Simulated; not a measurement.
The cell comes from COD entry 2310164, which wasn't checked; take it as a given geometry.

An input for NbIr: DFT, PBE, all-electron LAPW, scalar-relativistic.

```yaml
crystal:
  lattice:
    - [2.848, 0.0, 0.0]
    - [0.0, 2.848, 0.0]
    - [0.0, 0.0, 3.863]
  atoms:
    - { symbol: Nb, position: [0.5, 0.5, 0.5] }
    - { symbol: Ir, position: [0.0, 0.0, 0.0] }
kpoints:
  mp_grid: { grid: [14, 14, 11] }
  band_path:
    path:
      - [0.0, 0.0, 0.0]
      - [0.0, 0.5, 0.0]
      - [0.5, 0.5, 0.0]
      - [0.0, 0.0, 0.0]
      - [0.0, 0.0, 0.5]
      - [0.0, 0.5, 0.5]
      - [0.5, 0.5, 0.5]
      - [0.0, 0.0, 0.5]
      - [0.0, 0.5, 0.0]
    npoints: 8
scf:
  occupations: { method: fermi_dirac, width: 0.08 }
hamiltonian:
  xc: pbe
  pseudopotentials: { kind: all_electron, lapw: { basis_error: 0.0005 } }
output:
  forces: true
  stress: true
  eigenvalues: true
  populations: true
  dos: { projected: true, de: 0.2, e_range: [-14, 8] }
```

Set-up and iterations as logged by the program (the results part is left out, to be predicted):

```
Nb: projections on atomic orbitals take those of the free atom 1s2 2s2 2p6 3s2 3p6 3d10 4s2 4p6 4d4 5s1, of charge +0.00 (hamiltonian.pseudopotentials.projection_atoms)
Ir: projections on atomic orbitals take those of the free atom 1s2 2s2 2p6 3s2 3p6 3d10 4s2 4p6 4d10 4f14 5s2 5p6 5d7 6s2, of charge +0.00 (hamiltonian.pseudopotentials.projection_atoms)
LAPW: plane waves up to 8.436 Å⁻¹, error target 5.0e-4 eV per atom; small_component_spin mean_spin; Nb in spheres of 1.366 Å, 29 of its electrons in bands, Dirac shells []; Ir in spheres of 1.424 Å, 41 of its electrons in bands, Dirac shells []
Engine: dft
Pseudopotentials: kind: all_electron
Pseudopotential: Nb, LAPW, valence charge 29, Koelling and Harmon's equation, gaussian nucleus
Pseudopotential: Ir, LAPW, valence charge 41, Koelling and Harmon's equation, gaussian nucleus
Functional definition: PBE
  parameter kappa = 0.804
  parameter beta = 0.06672455060314922
  exchange = pbe_x(kappa = kappa, mu = beta*pi^2/3)
  correlation = pbe_c(beta = beta)
Crystal: 2 atoms, lattice volume = 31.333 Å³
Basis set: ecut = 271.11683828981273 eV, 319 PW (Γ), exchange–correlation at level 2
Bands: 42, of which v1, the nominal top of the filled ones, is band 35 counted from 1 (34 counted from 0)
Symmetry: 16 space group operations
Space group: P4/mmm (ITA 123), of the structure as read, at distance tolerance 3.2e-5 Å
k-points: 216 of 2156
Non-local potential: Nb, projectors of the file, none
Non-local potential: Ir, projectors of the file, none
Initial density: superposition of atomic densities (chi_scale 0.1, normalization cell, long waves kept (reshape's long-wave potential 0.00 eV rms))
Initial wavefunctions: plane waves of lowest kinetic energy (no species holds an atomic orbital)
Functional: x = pbe(κ = 0.804, μ = 0.2195149727645171), c = pbe(β = 0.06672455060314922)
iter 1 solved again at ethr=4.67e-3 eV; its pass at ethr=1.00e-1 eV (dr2=3.27e0 eV) is discarded
SCF iter   1: F=—  HF=-588974.060523 eV  |F-HF|=—  |Δ(HF+E_count)|=         —  Δρ=7.33e-2  dr2=3.27e0  ethr=4.67e-3  ⟨swp⟩=2.0  Hψ=55440  notcnv=0
iter 2 solved again at ethr=3.52e-4 eV; its pass at ethr=4.67e-3 eV (dr2=2.46e-1 eV) is discarded
SCF iter   2: F=—  HF=-588973.011043 eV  |F-HF|=—  |Δ(HF+E_count)|=    1.05e0  Δρ=2.51e-2  dr2=2.47e-1  ethr=3.52e-4  ⟨swp⟩=2.0  Hψ=44230  notcnv=0
SCF iter   3: F=—  HF=-588972.897864 eV  |F-HF|=—  |Δ(HF+E_count)|=   1.13e-1  Δρ=3.14e-2  dr2=6.35e-1  ethr=3.52e-4  ⟨swp⟩=2.0  Hψ=27355  notcnv=0
SCF iter   4: F=—  HF=-588972.793425 eV  |F-HF|=—  |Δ(HF+E_count)|=   1.04e-1  Δρ=1.68e-2  dr2=1.72e-1  ethr=3.52e-4  ⟨swp⟩=2.0  Hψ=24324  notcnv=0
SCF iter   5: F=—  HF=-588972.774141 eV  |F-HF|=—  |Δ(HF+E_count)|=         —  Δρ=5.16e-3  dr2=1.59e-2  ethr=2.45e-4  ⟨swp⟩=2.0  Hψ=24435  notcnv=0
the basis was enlarged: its passes take 950.3 KiB over the memory plan, 1 of 1 planned eigensolver slots
SCF iter   6: F=—  HF=-588972.772531 eV  |F-HF|=—  |Δ(HF+E_count)|=   1.61e-3  Δρ=1.85e-3  dr2=1.93e-3  ethr=2.26e-5  ⟨swp⟩=2.0  Hψ=27079  notcnv=0
SCF iter   7: F=—  HF=-588972.772526 eV  |F-HF|=—  |Δ(HF+E_count)|=   5.05e-6  Δρ=1.02e-3  dr2=7.42e-4  ethr=2.76e-6  ⟨swp⟩=2.0  Hψ=27079  notcnv=0
SCF iter   8: F=—  HF=-588972.772407 eV  |F-HF|=—  |Δ(HF+E_count)|=   1.19e-4  Δρ=3.66e-4  dr2=7.35e-5  ethr=1.06e-6  ⟨swp⟩=2.0  Hψ=27079  notcnv=0
SCF iter   9: F=—  HF=-588972.772401 eV  |F-HF|=—  |Δ(HF+E_count)|=   5.59e-6  Δρ=8.91e-5  dr2=5.91e-6  ethr=1.05e-7  ⟨swp⟩=2.0  Hψ=27079  notcnv=0
SCF iter  10: F=—  HF=-588972.772400 eV  |F-HF|=—  |Δ(HF+E_count)|=   8.76e-7  Δρ=4.48e-5  dr2=9.77e-7  ethr=8.45e-9  ⟨swp⟩=2.0  Hψ=27079  notcnv=0
SCF iter  11: F=—  HF=-588972.772400 eV  |F-HF|=—  |Δ(HF+E_count)|=   2.78e-7  Δρ=1.34e-5  dr2=1.05e-7  ethr=1.40e-9  ⟨swp⟩=2.0  Hψ=27079  notcnv=0
SCF iter  12: F=-588972.772400 eV  HF=-588972.772400 eV  |F-HF|=1.01e-8  |Δ(HF+E_count)|=   2.64e-8  Δρ=4.59e-6  dr2=1.06e-8  ethr=1.50e-10  ⟨swp⟩=2.0  Hψ=27079  notcnv=0
```

Task: What pressure will this run report?

Result: 6.77 GPa (positive in compression).

Task: Is there a band gap?

Result: none: bands cross the Fermi level, a metal.

Time and hardware: the run behind this (2 atoms in its input) took 2.1 min (wall time) on one thread (processor not recorded). The program was a development build.
